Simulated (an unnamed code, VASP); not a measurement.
**Al35WN36 (W_Al): VASP beside the unnamed code**

Aim: how closely do two programs agree when they are given the same cell, functional and k mesh? The cell is taken from a series of runs on this material, whose earlier steps may have relaxed, scaled, displaced or heated it; both programs get it as it stands.

Main program and level: unnamed code; plane waves, with VASP 6.6.1 beside it; r2SCAN.

### Step 1. The starting structure

The cell holds 72 atoms: 35 Al, 36 N and 1 W. Its edges and angles: a = 9.320 Å, b = 9.320 Å, c = 9.956 Å, α = 90.0°, β = 90.0°, γ = 120.0°. It derives from AlN (AlN (P6_3mc)). Nearest the centre at fractional (0.444, 0.556, 0.500): W72 at 0.17 Å, N55 at 1.90 Å, N56 at 2.01 Å, N40 at 2.02 Å, N52 at 2.02 Å, N53 at 2.98 Å, Al22 at 3.09 Å, Al7 at 3.09 Å. The cell carries charge +1.

Structure file:

```xyz
72
Lattice="9.3196 0.0000 0.0000 -4.6598 8.0710 0.0000 0.0000 0.0000 9.9565" Properties=species:S:1:pos:R:3 pbc="T T T"
Al    1.5523    0.8920    2.4846
Al   -0.0221    1.7453    4.9980
Al    1.5514    0.8896    7.4747
Al   -0.0005    1.7813    9.9499
Al   -0.0452    3.5595    2.4381
Al   -1.6023    4.4905    5.0007
Al   -0.0103    3.5787    7.4839
Al   -1.5622    4.4872    9.9488
Al   -1.5569    6.2759    2.4842
Al   -3.1092    7.1723    4.9780
Al   -1.5587    6.2773    7.4754
Al   -3.1083    7.1718    0.0044
Al    4.6595    0.8931    2.4812
Al    3.1248    1.7408    5.0013
Al    4.6653    0.8971    7.4780
Al    3.1044    1.7803    9.9487
Al    3.1520    3.5574    2.4351
Al    3.1161    3.5782    7.4848
Al    1.5525    4.4811    0.0253
Al    1.5516    6.3253    2.4383
Al   -0.0332    7.2083    5.0008
Al    1.5525    6.2857    7.4839
Al   -0.0105    7.1752    9.9489
Al    7.7650    0.8941    2.4825
Al    6.2132    1.7900    4.9779
Al    7.7594    0.8975    7.4777
Al    6.2119    1.7908    0.0032
Al    6.2131    3.5840    2.4812
Al    4.7114    4.4891    5.0013
Al    6.2128    3.5772    7.4780
Al    4.6674    4.4874    9.9488
Al    4.6604    6.2756    2.4847
Al    3.1345    7.2125    4.9983
Al    4.6622    6.2775    7.4746
Al    3.1140    7.1757    9.9499
N     1.5495    0.9033    4.3904
N     0.0016    1.7782    1.8886
N     1.5492    0.8919    9.3646
N    -0.0005    1.7898    6.8825
N    -0.1108    3.5249    4.3538
N    -1.5617    4.4867    1.8865
N     0.0034    3.5893    9.3848
N    -1.5522    4.4795    6.8844
N    -1.5530    6.2739    4.3900
N    -3.1062    7.1706    1.9048
N    -1.5605    6.2782    9.3647
N    -3.1058    7.1703    6.8706
N     4.6620    0.8953    4.3803
N     3.1076    1.7763    1.8865
N     4.6593    0.8966    9.3657
N     3.1090    1.7887    6.8845
N     3.2158    3.5202    4.3524
N     1.5558    4.4789    1.9894
N     3.0973    3.5891    9.3851
N     1.5559    4.4794    6.8767
N     1.5491    6.3998    4.3543
N    -0.0100    7.1746    1.8866
N     1.5500    6.2683    9.3847
N     0.0016    7.1707    6.8845
N     7.7612    0.8964    4.3801
N     6.2144    1.7893    1.9009
N     7.7604    0.8968    9.3659
N     6.2144    1.7895    6.8726
N     6.2124    3.5808    4.3803
N     4.6722    4.4868    1.8867
N     6.2100    3.5825    9.3656
N     4.6624    4.4788    6.8846
N     4.6492    6.2722    4.3906
N     3.1175    7.1755    1.8886
N     4.6591    6.2782    9.3646
N     3.1067    7.1716    6.8828
W     1.5581    4.4779    4.8046
```

### Step 2. The unnamed code: single point, r2SCAN

The unnamed code runs on its PAW soft_1 files.

A single point takes one fixed geometry, so differences don't come from the geometry; what else differs is listed under the comparison.

File input.yaml:

```yaml
crystal:
  checkpoint: "../qp1_M2.relax.run"
  host: checkpoint
total_charge: 1
basis:
  ecutwfc: 500
  xc_grid: 2
hamiltonian:
  xc: r2scan
  pseudopotentials: { kind: paw, paw: { folder: soft_1 } }
kpoints:
  mp_grid: { grid: [2, 2, 2], shift: [0.5, 0.5, 0.5] }
magnetization:
  spin_polarized: true
  initial_magnetization: 2
  spin_locking: { lock_magnetization: hard }
scf:
  occupations: { method: fermi_dirac, width: 0.01 }
  max_iter: 60
output:
  forces: true
  eigenvalues: true
  charged_corrections:
    epsilon: [4.49, 4.49, 4.72]
    static_epsilon: [8.15, 8.15, 9.65]
    defect_position: [0.444444, 0.555556, 0.499602]
  eigenstates: { localisation: true }
  populations: true
  efg: {}
checkpoint:
  read: "../qp1_M2.relax.run"
  write: "../qp1_M2.point.run"
  compress: false
  write_wavefunctions: false
  write_every: 100000
```

Command:

```bash
> dft run input.yaml --threads 8 --pin off --max-ram 15073MiB --backend cpu --events-out ev --progress --plain --runs-dir out
```

Numbers of over 12 decimals in the logs are rounded to 6 here.

What it wrote:

```text
Warning: This run holds its total moment fixed (magnetization.spin_locking.lock_magnetization: hard) and mixes its density by anderson or broyden (scf.mixing.algorithm, typed or taken by auto). Slabs with a fixed moment have converged under broyden above another state at the same moment, at the default mixing steps and at smaller ones, and under scf.lower_state_search: standard, light or off a state that such a mixer [...]
crystal.checkpoint: the structure is that of <dir>, a `relax` run, at its step 7: its result, under r2scan at a charge of 1 e; 72 atoms read, 1 with a starting moment; crystal.structure_sha256 for this input is
W: output.efg is read without spin–orbit coupling, which moves field gradients at and beside such atoms by some per cent and up to a factor of two; PAW files take it under magnetization.noncollinear and magnetization.spin_orbit
Engine: dft, aarch64-unknown-linux-gnu
Pseudopotentials: kind: paw
Pseudopotential: Al, paw, valence charge 3, recommended cutoff 500 eV (meta_gga), soft_1/Al.paw
Pseudopotential: N, paw, valence charge 5, recommended cutoff 500 eV (meta_gga), soft_1/N.paw
Pseudopotential: W, paw, valence charge 14, recommended cutoff 500 eV (meta_gga), soft_1/W.paw
Functional definition: r2SCAN
  parameter k0 = 0.174
  parameter k1 = 0.065
  parameter a1 = 4.9479
  exchange = r2scan_x(k0 = k0, k1 = k1, a1 = a1)
  correlation = r2scan_c
Crystal: 72 atoms, lattice volume = 748.907 Å³
Basis set: ecut = 500 eV, 18913 PW (Γ), exchange–correlation on 144×144×150 points (8 copies of the dense FFT grid, shifted against one another)
Bands: 222, of which v1, the nominal top of the filled ones, is band 149 counted from 1 (148 counted from 0)
Symmetry: 1 space group operations
Space group: P1 (ITA 1), of the structure as read, at distance tolerance 9.1e-5 Å
Magnetic group: BNS 1.1 (UNI 1), of the structure as read, at distance tolerance 9.1e-5 Å
k-points: 4 of 8 (time reversal used)
Non-local potential: Al, projectors of the file, l = 0: 2, l = 1: 2, l = 2: 1
Non-local potential: N, projectors of the file, l = 0: 2, l = 1: 2, l = 2: 1
Non-local potential: W, projectors of the file, l = 0: 3, l = 1: 2, l = 2: 2, l = 3: 1
PAW form: soft (Blöchl's): semilocal exchange-correlation on the pseudo side does not see the compensation charge
PAW frozen core: Al, regenerated for the run's functional (the file was generated under x = pbe(κ = 0.804, μ = 0.219515), c = pbe(β = 0.066725))
PAW frozen core: N, regenerated for the run's functional (the file was generated under x = pbe(κ = 0.804, μ = 0.219515), c = pbe(β = 0.066725))
PAW frozen core: W, regenerated for the run's functional (the file was generated under x = pbe(κ = 0.804, μ = 0.219515), c = pbe(β = 0.066725))
PAW one-centre angular grid: Al, 302 points (default); XC on 160 Gauss nodes
PAW one-centre angular grid: N, 302 points (default); XC on 160 Gauss nodes
PAW one-centre angular grid: W, 590 points (default); XC on 160 Gauss nodes
Initial density: read from a saved state, or passed on in memory by an earlier SCF of this step, an earlier step, the calling program or the single point that the run made first
Stability of the state it starts from, as read at its close in the collinear treatment: not read, because the mixer in use, unlike msr1, does not test its closes by its own steps (another_mixer); its run was given moments
Starting moments: Σ|m| = 2 μB on 1 of 72 sites; this step starts from the density that it was given
Initial wavefunctions: pseudopotential atomic-orbital guess — the wavefunctions supplied were not used: k-point sampling differs
Functional: x = r2scan, c = r2scan; τ floored in thin density (d = 2e-4 eV/Å³)
iter 1 solved again at ethr=4.76e-6 eV; its pass at ethr=3.10e-3 eV (dr2=1.42e-2 eV) is discarded
SCF iter   1: F=—  HF=-43287.624148 eV  |F-HF|=—  |Δ(HF+E_count)|=         —  Δρ=8.00e-4 (↑8.00e-4 ↓7.69e-4)  dr2=1.25e-2  dr2_τ=2.42e-4  dr2_m=5.98e-5  M=2.000 μB ∫|m|=2.137 μB  β_m=1.20  ethr=4.76e-6  ⟨swp⟩=8.4  Hψ=12717  notcnv=0
preconditioner: auto → Resta (q_TF=auto, 2.340 Å⁻¹)  ε∞=3.7  [insulator: Δε(μ)=1.680 eV  Ē_g=13.984 eV  σ=0.010 eV  W_gap=1.00  n_scr=162 (ndim 8)  ℏωp=23.1 eV  f_vac=0.000  D(μ)=0.00/eV (n_scr^D=0)  ε∞_Penn≈3.7]
spin=Collinear: Resta preconditioning applied to the charge; magnetization (m = ρ↑ − ρ↓) channel mixes plain (no charge-response kernel on spin).
[...]
k-point 1 ↑: bands = [... 145 lower, 6.8205, 6.8769, 6.9723, 9.5815, 9.6359, 11.3132, 11.4976, 12.1301, ... 69 higher]
  k-point 2 ↑: bands = [... 145 lower, 6.7354, 6.9629, 6.9970, 9.5772, 9.5828, 11.4161, 11.5555, 12.1415, ... 69 higher]
  k-point 3 ↓: bands = [... 145 lower, 6.7711, 6.9644, 7.0018, 11.4575, 11.4599, 11.8283, 12.0106, 12.4837, ... 69 higher]
--- Löwdin populations: 72 sites ---
  site symbol       q [e]    m [muB]
     0     Al      1.8532     0.0003
     1     Al      1.8737     0.0111
     2      N      6.0598    -0.0004
     3      N      6.0680     0.0020
     4     Al      1.8568     0.0011
     5     Al      1.8554     0.0005
     6      N      6.0643     0.0003
     7      N      6.0629     0.0007
     8     Al      1.8719     0.0073
     9     Al      1.8743     0.0110
    10      N      5.9154     0.0417
    11      N      6.0683     0.0021
    12     Al      1.8720     0.0090
    13     Al      1.8552     0.0005
    14      N      6.0590     0.0018
    15      N      6.0632     0.0007
    16     Al      1.8530     0.0003
    17     Al      1.8631    -0.0002
    18      N      6.0601    -0.0003
    19      N      6.0639     0.0005
    20     Al      1.8567     0.0011
    21     Al      1.8540     0.0000
    22      N      6.0645     0.0003
    23      N      6.0622     0.0000
[...]
64     Al      1.8532     0.0003
    65     Al      1.8737     0.0110
    66      N      6.0597    -0.0004
    67      N      6.0680     0.0020
    68     Al      1.8568     0.0011
    69     Al      1.8554     0.0005
    70      N      6.0643     0.0003
    71      N      6.0630     0.0007
  spilling = 0.008067 (of n_electrons = 298.000000)
```

It took 1.9 min on 8 threads of Arm Neoverse V1, shared host; peak memory 7.5 GiB.

### Step 3. VASP: single point, r2SCAN

The same cell, functional, mesh and smearing now go to VASP, with its own data sets.

Lines of VASP's logs that name or quote its potential files are left out.

File INCAR:

```
SYSTEM = Al35WN36
PREC = Accurate
ENCUT = 580
EDIFF = 1E-06
NELM = 200
ISMEAR = -1
SIGMA = 0.01
LREAL = Auto
ALGO = Normal
METAGGA = R2SCAN
LASPH = .TRUE.
NELECT = 290
NBANDS = 200
ISPIN = 2
MAGMOM = 0 0 0 0 0 0 0 0 0 -0 0 0 0 0 -0 0 0 0 -0 0 0 0 0 0 0 -0 0 0 0 -0 0 0 0 0 0 -0 0 0 0 0.04 0 0 0 -0 0 0 0 0 0 0 0 0.04 -0 0 0.04 0.04 0 0 0 0 -0 0 0 0 0 0 0 -0 0 0 0 0.76
LMAXMIX = 4
LORBIT = 11
LWAVE = .FALSE.
LCHARG = .FALSE.
ISIF = 2
ISYM = 0
NUPDOWN = 2
GGA_COMPAT = .FALSE.
LMIXTAU = .TRUE.
KPAR = 4
```

File POSCAR:

```
Al35WN36
1.0
    9.3195655359      0.0000000860      0.0000000000
   -4.6597828424      8.0709804634      0.0000000000
    0.0000000000      0.0000000000      9.9564777190
Al N W
35 36 1
Direct
    0.2218293011      0.1105236333      0.2495510194
    0.1057549604      0.2162490622      0.5019825638
    0.2215715590      0.1102198141      0.7507330345
    0.1102957805      0.2206981281      0.9993414518
    0.2156608989      0.4410218777      0.2448776907
    0.1062613126      0.5563736946      0.5022546868
    0.2206027024      0.4434065474      0.7516600988
    0.1103575938      0.5559690502      0.9992338203
    0.2217427673      0.7775921755      0.2495095255
    0.1107099341      0.8886558176      0.4999742433
    0.2216264162      0.7777602344      0.7508110747
    0.1107763343      0.8885914859      0.0004403234
    0.5552989494      0.1106512971      0.2492061833
    0.4431416133      0.2156876883      0.5023177649
    0.5561670758      0.1111487068      0.7510719903
    0.4433956369      0.2205801230      0.9992208599
    0.5585911267      0.4407607038      0.2445769048
    0.5560325665      0.4433384431      0.7517538693
    0.4441852249      0.5552057310      0.0025393893
    0.5583416082      0.7837133690      0.2448967157
    0.4429975148      0.8931128411      0.5022680472
    0.5559940614      0.7788076401      0.7516579663
    0.4433800064      0.8890065609      0.9992373624
    0.8885817159      0.1107808265      0.2493328048
    0.7775809709      0.2217845686      0.4999615177
    0.8881930603      0.1112008697      0.7510339577
    0.7774845321      0.2218853848      0.0003217213
    0.8887028987      0.4440566482      0.2492056990
    0.7836441698      0.5562029450      0.5023165499
    0.8882517199      0.4432119584      0.7510679162
    0.7788079718      0.5559903635      0.9992304816
    0.8888436813      0.7775558060      0.2495608577
    0.7831469113      0.8936329088      0.5020148051
    0.8891474663      0.7777815152      0.7507318731
    0.7786748087      0.8890785105      0.9993381342
    0.2222243261      0.1119254678      0.4409615935
    0.1103272873      0.2203215266      0.1896898806
    0.2214843878      0.1105015829      0.9405524650
    0.1108243179      0.2217593776      0.6912634529
    0.2064799767      0.4367333983      0.4372783245
    0.1103823519      0.5559105279      0.1894728628
    0.2227285554      0.4447208618      0.9425791024
    0.1109539137      0.5550105334      0.6914508352
    0.2220360470      0.7773451423      0.4409203419
    0.1109210326      0.8884446592      0.1913084548
    0.2214900999      0.7778750147      0.9405612528
    0.1109523978      0.8884088457      0.6900598842
    0.5557051231      0.1109272621      0.4399496296
    0.4434943792      0.2200893018      0.1894780972
    0.5554944102      0.1110953442      0.9406644159
    0.4444030122      0.2216155148      0.6914637336
    0.5631315165      0.4361522615      0.4371425661
    0.4444139161      0.5549400042      0.1998069513
    0.5546909332      0.4446953624      0.9426109540
    0.4444446298      0.5549988991      0.6906727484
    0.5626849827      0.7929357337      0.4373347361
    0.4434004798      0.8889414477      0.1894798254
    0.5546390595      0.7766492236      0.9425679991
    0.4443939580      0.8884497540      0.6914642886
    0.8883128538      0.1110606997      0.4399238248
    0.7776576389      0.2216947339      0.1909221692
    0.8882597204      0.1111152168      0.9406877157
    0.7776678900      0.2217164613      0.6902686104
    0.8884266920      0.4436622978      0.4399447736
    0.7792897132      0.5559153874      0.1894955991
    0.8882771424      0.4438684186      0.9406586765
    0.7777401288      0.5549281637      0.6914653283
    0.8874273352      0.7771262253      0.4409800111
    0.7790380122      0.8890435560      0.1896894773
    0.8888664837      0.7778781965      0.9405513355
    0.7776402697      0.8885660908      0.6912897297
    0.4445885062      0.5548157969      0.4825591936
```

File KPOINTS:

```
Points of the shifted mesh
8
Reciprocal
 0.2500000000  0.2500000000  0.2500000000 1
 0.2500000000  0.2500000000  0.7500000000 1
 0.2500000000  0.7500000000  0.2500000000 1
 0.2500000000  0.7500000000  0.7500000000 1
 0.7500000000  0.2500000000  0.2500000000 1
 0.7500000000  0.2500000000  0.7500000000 1
 0.7500000000  0.7500000000  0.2500000000 1
 0.7500000000  0.7500000000  0.7500000000 1
```

PAW data sets: Al, N and W (PBE family, release 64).

Command:

```bash
> mpirun -np 8 vasp_std
```

What it wrote:

```text
[banner, memory and clock lines left out]
running    8 mpi-ranks, on    1 nodes
[...]
|                                                                             |
|           W    W    AA    RRRRR   N    N  II  N    N   GGGG   !!!           |
|           W    W   A  A   R    R  NN   N  II  NN   N  G    G  !!!           |
|           W    W  A    A  R    R  N N  N  II  N N  N  G       !!!           |
|           W WW W  AAAAAA  RRRRR   N  N N  II  N  N N  G  GGG   !            |
|           WW  WW  A    A  R   R   N   NN  II  N   NN  G    G                |
|           W    W  A    A  R    R  N    N  II  N    N   GGGG   !!!           |
|                                                                             |
|     For optimal performance we recommend to set                             |
|       NCORE = 2 up to number-of-cores-per-socket                            |
|     NCORE specifies how many cores store one orbital (NPAR=cpu/NCORE).      |
|     This setting can greatly improve the performance of VASP for DFT.       |
[...]
DAV:   5    -0.897037060092E+03   -0.71939E-01   -0.71779E-01  7944   0.208E+00BRMIX: very serious problems
 the old and the new charge density differ
 old charge density:   291.00000 new  290.00000
BRMIX: very serious problems
 the old and the new charge density differ
 old charge density:   291.00000 new  290.00000
BRMIX: very serious problems
 the old and the new charge density differ
 old charge density:   291.00000 new  290.00000
BRMIX: very serious problems
 the old and the new charge density differ
 old charge density:   291.00000 new  290.00000
    0.625E+01
DAV:   6    -0.766335960857E+03    0.13070E+03   -0.34555E+02  7672   0.348E+01    0.246E+01
DAV:   7    -0.739846423642E+03    0.26490E+02   -0.28337E+01  7776   0.139E+01    0.207E+01
DAV:   8    -0.732648966328E+03    0.71975E+01   -0.26770E+00  6984   0.510E+00    0.112E+01
DAV:   9    -0.736097236468E+03   -0.34483E+01   -0.42547E+00  6680   0.552E+00    0.284E+00
[...]
DAV:  21    -0.739761368356E+03   -0.13342E-05   -0.46047E-07  3968   0.243E-03    0.163E-03
DAV:  22    -0.739761369842E+03   -0.14865E-05   -0.28039E-07  3824   0.180E-03    0.131E-03
DAV:  23    -0.739761369585E+03    0.25657E-06   -0.83299E-08  3776   0.915E-04
   1 F= -.73976137E+03 E0= -.73976137E+03  d E =-.129041E-11  mag=     2.0000
```

OUTCAR, selected parts (step 3):

```text
  FREE ENERGIE OF THE ION-ELECTRON SYSTEM (eV)
  ---------------------------------------------------
  free  energy   TOTEN  =      -739.7613695855 eV

  energy  without entropy=     -739.7613695854  energy(sigma->0) =     -739.76136959

 magnetization (x)
# of ion       s       p       d       tot
------------------------------------------
    1       -0.000   0.000   0.000   0.000
    2        0.002   0.004   0.000   0.006
    3        0.000   0.000   0.000   0.000
    4        0.000   0.000   0.000   0.000
    5        0.003   0.002   0.000   0.006
    6        0.002   0.004   0.000   0.006
    7        0.002   0.004   0.000   0.006
    8        0.000   0.000   0.000   0.000
    9       -0.000   0.000   0.000   0.000
   10       -0.000  -0.000   0.000  -0.000
   11        0.000   0.000   0.000   0.000
   12       -0.000   0.000   0.000   0.000
   13        0.000   0.000   0.000   0.000
[...]
--------------------------------------------------
tot          0.057   0.177   1.537   1.771
```

The run ends at a pressure of -0.72 GPa, with forces up to 0.20 eV/Å.

### Step 4. Comparison

Known differences besides the potentials themselves: VASP starts from the moments at which the unnamed code ended; VASP keeps PBE cores, the unnamed code makes them for the functional; the cutoff is 500 eV in the unnamed code and 580 eV in VASP (PREC = Accurate, projectors in real space); site moments are counted in spheres of each program's own size. Total energies have different zeros and are not compared.

Both answers:

| quantity | unnamed code | VASP | difference |
| --- | --- | --- | --- |
| total moment, fixed by the input (μB) | 2.00 | 2.00 | 0.00 |
| moment on W72 (μB) | 0.76 | 1.56 | -0.79 |

Forces on 7 of the 72 atoms, those with the largest forces and the largest differences (eV/Å; atoms numbered as in POSCAR):

| atom | unnamed code x, y, z | VASP x, y, z |
| --- | --- | --- |
| Al24 | 0.030, -0.017, -0.047 | 0.031, -0.017, -0.056 |
| N40 | 0.048, -0.029, 0.015 | -0.051, -0.085, -0.017 |
| N44 | 0.060, -0.036, 0.026 | 0.059, -0.035, 0.021 |
| N52 | 0.068, -0.033, 0.010 | 0.171, -0.093, -0.024 |
| N55 | -0.040, 0.020, -0.002 | -0.041, 0.019, 0.059 |
| N56 | 0.046, -0.029, 0.008 | 0.046, 0.086, -0.024 |
| W72 | -0.104, 0.057, -0.008 | -0.109, 0.059, 0.048 |

The forces differ by 16 meV/Å r.m.s., which is 49.6 % of the r.m.s. force of 0.032 eV/Å (both taken over all components). The cell carries a charge of +1 e against a uniform background, so its pressure also hangs on how the neutralising background is counted, and in a defect's cell a gap may be the spacing between its levels. The total moments and the pattern agree; the site moments differ because the programs count them in spheres of different size.

### Step 5. Outcome

- r.m.s. force difference (single point, r2SCAN): 16 meV/Å

The r.m.s. force difference is 16 meV/Å (single point, r2SCAN), beyond the 12 meV/Å picked in this series as the mark of a large difference. The data sets hold unlike numbers of valence electrons (298 in the unnamed code and 290 in VASP), so part of the differences may come from the potentials. What causes the difference of the single point, r2SCAN pair stays open here. How closely two codes agree says nothing of how well the functional describes the real material.

[Lines on the potential files, build, host, timing and source positions are cut from VASP's logs without a mark.]

[Logs are printed without paths, hosts, clocks, repeated set-up lines and the standing remarks that a program may print on its own settings, such as how far it seeks lower states.]

[Hosts, paths, dates, database ids (printed as entryN), source tags and the programs' standing remarks are cut or masked in the printed files.]

[VASP runs that did not converge can be left out without a line of their own.]
